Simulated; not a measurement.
**EuZnGe**

Computed with an electronic-structure code (plane waves, PAW, 420 eV cutoff): PBE+U (U_eff = 6 eV on Eu 4f), scalar-relativistic, collinear spin, Γ-centred 6×6×4 mesh, 0.05 eV Gaussian smearing; PAW files: the program's generated set soft_2.

```yaml
crystal:
  lattice:
    - [4.35899, 0.00000, 0.00000]
    - [-2.17950, 3.77500, 0.00000]
    - [0.00000, 0.00000, 8.76941]
  atoms:
    - { symbol: Eu, position: [0.00000, 0.00000, 0.50000] }
    - { symbol: Eu, position: [0.00000, 0.00000, 0.00000] }
    - { symbol: Ge, position: [0.66667, 0.33333, 0.25000] }
    - { symbol: Ge, position: [0.33333, 0.66667, 0.75000] }
    - { symbol: Zn, position: [0.66667, 0.33333, 0.75000] }
    - { symbol: Zn, position: [0.33333, 0.66667, 0.25000] }
```

The chain of runs began from a structure of the Materials Project database, expanded in volume; all values here are this work's own. Such entries can be computed or ordered models and not known phases.

Magnetic state: ferromagnetic, site spin moments Eu 6.93 μB.

The run above is the reference. The same cell was run again with other input settings; several of them aren't fit for production, so the rows show the settings' effect and aren't properties of the material.

| keys changed | outcome | ΔE (meV/atom) | P (GPa) | gap on the mesh (eV) | cell moment (μB) | largest force component (eV/Å) | SCF iterations | rough core-seconds | new warnings |
| --- | --- | --- | --- | --- | --- | --- | --- | --- | --- |
| none (reference) | converged | 0.0 | 0.0 | metal | 14.12 | 0.000 | – | – | – |
| hamiltonian.xc: "pbe" → "pbesol"; hamiltonian.pseudopotentials: {"kind": "nc", "accuracy": "standard"} | refused | – | – | – | – | – | 0 | 0.1 | – |
| hamiltonian.dispersion: "d3bj"; scf.occupations.method: "gaussian" → "fermi_dirac"; scf.occupations.width: 0.05 → 0.005 | converged | – | -2.3 | metal | 14.13 | 0.000 | 15 | 90 | – |
| hamiltonian.xc: "pbe" → "rpbe"; scf.algorithm: "direct_min" | converged | – | 2.1 | metal | 14.12 | 0.000 | 14 | 160 | – |
| basis.ecutrho_ratio: 4 → 9 | converged | 0.0 | 0.0 | metal | 14.12 | 0.000 | 16 | 80 | – |
| basis.xc_grid: 1 | converged | 0.0 | 0.0 | metal | 14.12 | 0.000 | 16 | 80 | – |

ΔE is the energy with the smearing extrapolated to zero. It is left out where the change alters the Hamiltonian or the spin treatment. The varied runs start from atomic densities (corrected by the program's trained start where that serves), with the default search for lower states unless a row changes it, while the reference went on from a saved state, so a magnet may end in another state whatever the setting.

(1) What happens with these changes: scf.n_extra_bands: 2; basis.ecutwfc: 420 → "18.4 Ry"?

Answer:

(1) outcome refused, SCF iterations 0, rough core-seconds 0.16. Message: inconsistent input (scf.n_extra_bands): n_bands = 45 cannot host the net starting moment |Σ_I m_I| = 14.0000 μB: with N_el = 86 the majority spin channel must hold (N_el + |M|)/2 = 50.0000 electrons at no more than one per band — at least 50 bands (45 bands cap the reachable moment at 2·n_bands − N_el = 4.0000 μB); …

The pair part of a dispersion correction pulls inward (a three-body part mostly pushes out), and in metals and ionic crystals with large ions it often overbinds.

2 further runs (cut off, refused for memory, with changed atoms or starts, or in doubt) are left out.

Of the reference: Spin–orbit coupling, which matters for such heavy elements, is left out. The run wasn't fully tested for a lower electronic state. Site moments are of spin, integrated over atomic spheres.

Hardware for the timed runs behind this: 4 threads of Arm Neoverse V2. The machines were shared, and the program was a development build.
